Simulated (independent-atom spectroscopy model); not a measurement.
**Electron backscattering and penetration of CsAgCl₂**

Material: CsAgCl₂, density 4.337 g/cm³ (from a cell in the Crystallography Open Database). Simulated by single-scattering Monte Carlo in a thick homogeneous target (6000 tracks per energy, so values carry statistical noise): Dirac partial-wave elastic cross sections of free atoms and continuous slowing down by the Joy-Luo formula, without straggling or secondary electrons. Tracks are followed down to 3 % of the beam energy or 100 eV, whichever is larger.

Beam tilt 45° from the normal.

```tsv
beam (keV)	backscatter coefficient	mean exit energy / beam energy	depth holding 99 % of tracks (nm)	median deposition depth (nm)	radius holding 90 % of exits (nm)
7	0.45	0.75	390	100	220
15	0.47	0.76	1300	360	730
25	0.48	0.77	3000	820	1700
```

Run: 1.6 s of CPU time on 1 thread of Intel(R) Xeon(R) Processor @ 2.60GHz (shared host), peak memory 0.87 GiB.
